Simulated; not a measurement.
# SiO2: the cost of one run

Program: an electronic-structure code. Level of theory: DFT LDA, scalar-relativistic, plane waves, PAW. These are calculated values, not measurements.

1 further run of the same task is left out (set aside as unsound or not needed).

### 1 The starting structure

It takes space group P4_2/mnm (No. 136, tetragonal). The conventional cell has a = 4.155 Å, b = 4.155 Å, c = 2.662 Å, α = 90.00°, β = 90.00°, γ = 90.00°. Si (site symmetry mmm) has 6 O at 1.75 to 1.80 Å as nearest neighbours. O (site symmetry m2m) has 3 Si at 1.75 to 1.80 Å as nearest neighbours.

Coordinates:

```
CELL_PARAMETERS angstrom
4.15477 0.00000 0.00000
0.00000 4.15477 0.00000
0.00000 0.00000 2.66151
ATOMIC_POSITIONS crystal
Si 0.50000 0.50000 0.50000
Si 0.00000 0.00000 0.00000
O 0.69443 0.69443 0.00000
O 0.19443 0.80557 0.50000
O 0.30557 0.30557 0.00000
O 0.80557 0.19443 0.50000
```

It goes back to an entry of the Materials Project, which need not be the stable form.

It is the result of an earlier relaxation at this level (volume 7.66 Å³/atom; gap on the mesh: 5.81 eV).

### 2 The reference cell

The reference gives a free energy of -3445.4239 eV, pressure 0.00 GPa, largest force 0.001 eV/Å and gap on the mesh 5.81 eV. It was computed beforehand with the settings of the runs below.

### 3 Breaking the symmetry

All atoms moved at random, sigma 0.1 Å a component, cell strained at random, sigma 0.03. Displacements in the unstrained cell, with the mean shift removed:

| atom | ux (Å) | uy (Å) | uz (Å) |
| --- | --- | --- | --- |
| Si1 | 0.029 | -0.060 | 0.148 |
| Si2 | 0.142 | 0.093 | 0.078 |
| O3 | -0.052 | 0.011 | -0.114 |
| O4 | -0.019 | -0.009 | 0.107 |
| O5 | -0.022 | -0.108 | -0.165 |
| O6 | -0.078 | 0.074 | -0.055 |

Strain (xx, yy, zz, yz, xz, xy; engineering shear): (0.0332, -0.0090, -0.0174, -0.0339, -0.0292, -0.0906).

### 4 Single point of the disturbed structure

The input, input.yaml:

```yaml
crystal:
  lattice:
    - [4.292751044, -0.1881177794, -0.0606165052]
    - [-0.1881177794, 4.1174949971, -0.0704821038]
    - [-0.0388303694, -0.0451501801, 2.6153257198]
  atoms:
    - { symbol: Si, position: [0.5068648437, 0.4854650378, 0.5555795238] }
    - { symbol: Si, position: [0.0341200821, 0.0224637082, 0.0294119809] }
    - { symbol: O, position: [0.6819660405, 0.6969797515, -0.0426441174] }
    - { symbol: O, position: [0.1899379849, 0.8034180274, 0.5403403757] }
    - { symbol: O, position: [0.3002086632, 0.2794838744, -0.062173008] }
    - { symbol: O, position: [0.7869023857, 0.2121896006, 0.4794852449] }
basis:
  ecutwfc: 420
kpoints:
  mp_grid: { grid: [6, 6, 8] }
hamiltonian:
  xc: lda
scf:
  occupations: { method: gaussian, width: 0.05 }
output:
  forces: true
  stress: true
  eigenvalues: true
```

The run is started by

```sh
dft run input.yaml --threads 2 --pin off --max-ram 5120MiB --backend cpu --events-out ev --progress --plain --runs-dir out
```

**Question.** How long does this run take on 2 threads of Intel Xeon Platinum 8259CL at 2.50GHz (Skylake/Cascade Lake), shared host, and how much memory does it need?

About 8.1 s, with a peak of 0.47 GiB.
